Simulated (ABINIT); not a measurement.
# TiTe2 (P-3m1) in ABINIT: settings compared, part 2 of 3

ABINIT 10.8.3 (patched build). Earlier steps stand in the parts before.

### 4 Equation of state, LDA-PZ

run.abi

```
# Datasets: one volume each
ndtset 7
getwfk -1
scalecart1 3*0.9795861087
scalecart2 3*0.9864848297
scalecart3 3*0.9932883884
scalecart4 3*1.0000000000
scalecart5 3*1.0066227096
scalecart6 3*1.0131594038
scalecart7 3*1.0196128224

# Pseudopotentials
pp_dirpath "./"
pseudos "Te.LDA_PW-JTH.xml, Ti.LDA_PW-JTH.xml"

# Structure
acell 7.1374955727 7.1374955727 12.2794403578
rprim
     1.0000000000     0.0000000000     0.0000000000
    -0.5000000000     0.8660254038     0.0000000000
     0.0000000000     0.0000000000     1.0000000000
ntypat 2
znucl 52 22
natom 3
typat 1 1 2
xred
     0.3333333333     0.6666666667     0.7372000000
     0.6666666667     0.3333333333     0.2628000000
     0.0000000000     0.0000000000     0.0000000000

# Plane-wave basis
ecut 15.0
pawecutdg 30.0

# k points
kptopt 1
ngkpt 8 8 4
nshiftk 1
shiftk 0.0 0.0 0.0

# Exchange and correlation
ixc 2

# Bands and occupations
nband 16
occopt 3
tsmear 0.05 eV

# SCF cycle
nstep 100
tolvrs 1.0e-9

# Output
iomode 3
prtwf 1
prtden 0
prteig 0
prtebands 0
enunit 2
```

Potentials or basis: JTH PAW LDA v2.0.

Launch:

```sh
$ abinit run.abi > log 2>&1
```

run.abo:

```text
.Version 10.8.3 of ABINIT
 DATASET    1 : space group P-3 m 1 (#164); Bravais hP (primitive hexag.)
================================================================================
 Values of the parameters that define the memory need for DATASET  1.
     intxc =       0    ionmov =       0      iscf =      17    lmnmax =      18
     lnmax =       6     mgfft =      45  mpssoang =       3    mqgrid =    3001
     natom =       3  nloc_mem =       2    nspden =       1   nspinor =       1
    nsppol =       1      nsym =      12    n1xccc =       1    ntypat =       2
    occopt =       3   xclevel =       1
       mpw =        1442          nfft =       32805          nkpt =          35
 PAW method is used; the additional fine FFT grid is defined by:
   mgfftf=        60    nfftf =     77760
================================================================================
================================================================================
[... 71 lines left out ...]
 DATASET    7 : space group P-3 m 1 (#164); Bravais hP (primitive hexag.)
================================================================================
 Values of the parameters that define the memory need for DATASET  7.
     intxc =       0    ionmov =       0      iscf =      17    lmnmax =      18
     lnmax =       6     mgfft =      45  mpssoang =       3    mqgrid =    3088
     natom =       3  nloc_mem =       2    nspden =       1   nspinor =       1
    nsppol =       1      nsym =      12    n1xccc =       1    ntypat =       2
    occopt =       3   xclevel =       1
       mpw =        1607          nfft =       32805          nkpt =          35
 PAW method is used; the additional fine FFT grid is defined by:
   mgfftf=        64    nfftf =     82944
================================================================================
================================================================================

--------------------------------------------------------------------------------
------------- Echo of variables that govern the present computation ------------
--------------------------------------------------------------------------------
 -outvars: echo values of preprocessed input variables --------
            acell      7.1374955727E+00  7.1374955727E+00  1.2279440358E+01 Bohr
              amu      1.27600000E+02  4.78800000E+01
             ecut      1.50000000E+01 Hartree
           enunit           2
           getwfk          -1
              ixc           2
           jdtset        1    2    3    4    5    6    7
         kptrlatt        8    0    0      0    8    0      0    0    4
          kptrlen1     4.81150768E+01
          kptrlen2     4.84539265E+01
          kptrlen3     4.87881021E+01
          kptrlen4     4.91177614E+01
          kptrlen5     4.94430541E+01
          kptrlen6     4.97641219E+01
          kptrlen7     5.00810994E+01
            natom           3
            nband          16
           ndtset           7
            ngfft          27      27      45
          ngfftdg1         36      36      60
          ngfftdg2         36      36      60
          ngfftdg3         36      36      64
          ngfftdg4         36      36      64
          ngfftdg5         36      36      64
          ngfftdg6         36      36      64
          ngfftdg7         36      36      64
             nkpt          35
            nstep         100
             nsym          12
           ntypat           2
           occopt           3
        pawecutdg      3.00000000E+01 Hartree
           prtden           0
        prtebands           0
           prteig           0
[... 32 lines left out ...]
           xangst3    -4.6108929012E-16  2.1660162763E+00  4.7581747919E+00
                       1.8758251202E+00  1.0830081381E+00  1.6962131515E+00
                       0.0000000000E+00  0.0000000000E+00  0.0000000000E+00
           xangst4    -4.6155835485E-16  2.1806519653E+00  4.7903255967E+00
                       1.8884999987E+00  1.0903259826E+00  1.7076743988E+00
                       0.0000000000E+00  0.0000000000E+00  0.0000000000E+00
           xangst5    -4.6202120636E-16  2.1950937900E+00  4.8220505321E+00
                       1.9010069858E+00  1.0975468950E+00  1.7189838305E+00
                       0.0000000000E+00  0.0000000000E+00  0.0000000000E+00
           xangst6    -5.4081200947E-16  2.2093480450E+00  4.8533634256E+00
                       1.9133515328E+00  1.1046740225E+00  1.7301463758E+00
[... 10 lines left out ...]
            xcart3    -8.7133247792E-16  4.0931775464E+00  8.9916472159E+00
                       3.5447957373E+00  2.0465887732E+00  3.2053783076E+00
                       0.0000000000E+00  0.0000000000E+00  0.0000000000E+00
            xcart4    -8.7221888180E-16  4.1208349903E+00  9.0524034318E+00
                       3.5687477863E+00  2.0604174952E+00  3.2270369260E+00
                       0.0000000000E+00  0.0000000000E+00  0.0000000000E+00
            xcart5    -8.7309354437E-16  4.1481260838E+00  9.1123548709E+00
                       3.5923825666E+00  2.0740630419E+00  3.2484086545E+00
                       0.0000000000E+00  0.0000000000E+00  0.0000000000E+00
            xcart6    -1.0219865835E-15  4.1750627219E+00  9.1715276639E+00
                       3.6157103795E+00  2.0875313610E+00  3.2695028080E+00
                       0.0000000000E+00  0.0000000000E+00  0.0000000000E+00
            xcart7    -1.0228388878E-15  4.2016561951E+00  9.2299466126E+00
                       3.6387410029E+00  2.1008280976E+00  3.2903282281E+00
                       0.0000000000E+00  0.0000000000E+00  0.0000000000E+00
             xred      3.3333333333E-01  6.6666666667E-01  7.3720000000E-01
                       6.6666666667E-01  3.3333333333E-01  2.6280000000E-01
                       0.0000000000E+00  0.0000000000E+00  0.0000000000E+00
            znucl       52.00000   22.00000

================================================================================

 chkinp: Checking input parameters for consistency, jdtset=   1.

 chkinp: Checking input parameters for consistency, jdtset=   2.
[... 52 lines left out ...]
- pspini: atom type   2  psp file is ./Ti.LDA_PW-JTH.xml
 Pseudopotential format is: paw10
 basis_size (lnmax)=  6 (lmn_size= 18), orbitals=   0   0   1   1   2   2
 Spheres core radius: rc_sph= 2.30802695
 Shapefunction is BESSEL type: shapef(r,l)=aa(1,l)*jl(q(1,l)*r)+aa(2,l)*jl(q(2,l)*r)
 Radius for shape functions =  2.01037111
 Compensation charge density is not taken into account in XC energy/potential

   5.83101909E+03                                ecore*ucvol(ha*bohr**3)
--------------------------------------------------------------------------------

[... 1450 lines left out ...]
-Cartesian components of stress tensor (GPa)         [Pressure= -6.8582E+00 GPa]
- sigma(1 1)=  6.79774520E+00  sigma(3 2)=  0.00000000E+00
- sigma(2 2)=  6.79774519E+00  sigma(3 1)=  0.00000000E+00
- sigma(3 3)=  6.97914869E+00  sigma(2 1)=  0.00000000E+00

== END DATASET(S) ==============================================================
================================================================================

 -outvars: echo values of variables after computation  --------
            acell      7.1374955727E+00  7.1374955727E+00  1.2279440358E+01 Bohr
           etotal1    -7.5665504008E+01
           etotal2    -7.5665308384E+01
           etotal3    -7.5664581367E+01
           etotal4    -7.5663375624E+01
           etotal5    -7.5661742432E+01
           etotal6    -7.5659725491E+01
           etotal7    -7.5657366388E+01
            fcart1     1.5404608205E-28 -8.8938546940E-29 -5.1383139571E-03
                      -1.5404608205E-28  8.8938546940E-29  5.1383139571E-03
                      -0.0000000000E+00 -0.0000000000E+00 -0.0000000000E+00
            fcart2     2.5494800247E-29  1.0303600850E-28 -1.3548146982E-03
                      -5.0989600494E-29 -1.1775543828E-28  1.3548146982E-03
                       2.5494800247E-29  1.4719429785E-29  7.2280144832E-20
            fcart3     1.5192103707E-28 -8.7711651649E-29  2.1526439435E-03
                      -1.5192103707E-28  8.7711651649E-29 -2.1526439435E-03
                      -0.0000000000E+00 -0.0000000000E+00 -1.4456028966E-19
            fcart4     5.0300467360E-29 -5.8081976740E-29  5.4121420558E-03
[... 52 lines left out ...]
           xangst3    -4.6108929012E-16  2.1660162763E+00  4.7581747919E+00
                       1.8758251202E+00  1.0830081381E+00  1.6962131515E+00
                       0.0000000000E+00  0.0000000000E+00  0.0000000000E+00
           xangst4    -4.6155835485E-16  2.1806519653E+00  4.7903255967E+00
                       1.8884999987E+00  1.0903259826E+00  1.7076743988E+00
                       0.0000000000E+00  0.0000000000E+00  0.0000000000E+00
           xangst5    -4.6202120636E-16  2.1950937900E+00  4.8220505321E+00
                       1.9010069858E+00  1.0975468950E+00  1.7189838305E+00
                       0.0000000000E+00  0.0000000000E+00  0.0000000000E+00
           xangst6    -5.4081200947E-16  2.2093480450E+00  4.8533634256E+00
                       1.9133515328E+00  1.1046740225E+00  1.7301463758E+00
                       0.0000000000E+00  0.0000000000E+00  0.0000000000E+00
           xangst7    -5.4126302947E-16  2.2234207050E+00  4.8842774019E+00
                       1.9255388138E+00  1.1117103525E+00  1.7411667135E+00
                       0.0000000000E+00  0.0000000000E+00  0.0000000000E+00
             xred      3.3333333333E-01  6.6666666667E-01  7.3720000000E-01
                       6.6666666667E-01  3.3333333333E-01  2.6280000000E-01
                       0.0000000000E+00  0.0000000000E+00  0.0000000000E+00
 Calculation completed.
```

Run time: 3.1 min. Hardware: 1 thread of Intel Xeon at 2.70GHz, shared host; peak memory 0.14 GiB.

What came out:

- Equilibrium volume: 25.24 Å³/atom (rough: see the caveat)
- Bulk modulus at fixed shape and positions: 75 GPa (rough)

Energy against volume, from the lowest point:
```
volume (Å³/atom)  energy (meV/atom)
          25.154               0.00
          25.689               1.77
          26.225               8.37
          26.760              19.31
          27.295              34.12
          27.830              52.41
          28.365              73.81
```

Caveat: pressures at fixed basis lie under the slope of the energies; the minimum lies near or beyond the end of the volumes run; the cell was scaled at fixed shape and fractional positions, which overstates the stiffness of a crystal with free parameters, most of all of layers and chains. Spin-orbit coupling is left out, which matters for the levels of Te.

(Continued in part 3 of 3.)
